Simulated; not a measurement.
Task: a calculation of the elastic constants of CaHg2, space group P-3m1, with the program, Python API. Give the script and its output. Settings (first run): PBEsol, PAW, cutoff 470 eV, 9×9×12 k-points, Fermi-Dirac smearing of 0.1 eV.

```yaml
crystal:
  lattice:
    - [5.40581, 0.00000, 0.00000]
    - [-2.70290, 4.68157, 0.00000]
    - [0.00000, 0.00000, 3.58987]
  atoms:
    - { symbol: Ca, position: [0.00000, 0.00000, 0.00000] }
    - { symbol: Hg, position: [0.66667, 0.33333, 0.94683] }
    - { symbol: Hg, position: [0.33333, 0.66667, 0.05317] }
```

The script, `elastic_cahg2.py`:
```python
"""Stiffness tensor and moduli of CaHg2."""

from dataclasses import replace

import dft as az
import numpy as np

XC = "pbesol"
CUTOFF_EV = 470
OCCUPATIONS = "fermi_dirac"
SMEARING_WIDTH = 0.1
MESH = (9, 9, 12)


def main() -> None:
    crystal = (
        az.Lattice.from_parameters(5.40581, 5.40581, 3.58987, alpha=90, beta=90, gamma=120)
        .space_group(164)
        .atom("Ca", [0.0, 0.0, 0.0])
        .atom("Hg", [2 / 3, 1 / 3, 0.94683])
    )

    calc = (
        crystal.calculation()
        .functional(XC)
        .pseudopotentials("paw")
        .basis(CUTOFF_EV)
        .occupations(OCCUPATIONS, width=SMEARING_WIDTH)
        .kpoints(*MESH)
    )
    # relax, then strain
    rest = calc.relax(cell=True).run(threads=1, backend="cpu").lattice
    relaxed = az.Crystal(lattice=az.Lattice.of(rest.cell_ang))
    for site in rest.sites:
        relaxed = relaxed.atom(site.symbol, site.position_frac)
    calc = replace(calc, crystal=relaxed)
    print("relaxed volume {:.3f} A^3".format(abs(np.linalg.det(rest.cell_ang))))
    out = calc.elastic("relaxed-ion").run(threads=1, backend="cpu")
    elastic = out.elastic

    print("C_ij (GPa), Voigt order xx yy zz yz xz xy")
    for row in elastic.c_gpa:
        print(" ".join(f"{value:8.1f}" for value in row))
    print("smallest eigenvalue of C:", round(elastic.stability.min_eigenvalue_gpa, 1), "GPa; tensor positive definite:", elastic.stability.min_eigenvalue_gpa > 0)
    # averaged moduli need a positive definite tensor
    if elastic.stability.min_eigenvalue_gpa > 0:
        for name, value in elastic.moduli.to_plain().items():
            print(f"{name:14s} {value:9.3f}")
        S = np.linalg.inv(elastic.c_gpa)
        print("Young modulus along x, y, z (GPa):", np.round(1 / np.diag(S)[:3], 1))
        print("linear compressibility along x, y, z (1/TPa):", np.round(1000 * S[:3, :3].sum(axis=1), 2))


if __name__ == "__main__":
    main()
```

Running `python elastic_cahg2.py` prints:
```text
relaxed volume 82.579 A^3
C_ij (GPa), Voigt order xx yy zz yz xz xy
    86.7     39.2      5.6      0.0      0.0     -0.0
    39.2     86.7      5.6     -0.0      0.0     -0.0
     5.6      5.6     34.4     -0.0      0.0     -0.0
    -0.0      0.0      0.0    -10.8      0.0      0.0
    -0.0      0.0     -0.0      0.0    -10.8     -0.0
     0.0     -0.0      0.0     -0.0      0.0     23.8
smallest eigenvalue of C: -10.8 GPa; tensor positive definite: False
```

What to keep in mind:
- The cell relaxed to the group P6/mmm; tensors and edges are in the axes of the typed cell.
- Spin-orbit coupling, which matters for elements this heavy, is left out.
- The structure comes from a database of computed cells and needn't be a stable or known phase.
- Shear constants of a metal converge slowly with the k-point mesh and can be wrong in sign on a coarse one; the constants belong to the cell that was strained.
- Hardware and time: 22 min on 1 thread of Arm Neoverse V2 (shared host), peak memory 0.95 GiB.

(A comment or docstring line of the script was reworded after the run, the code is as it ran.)
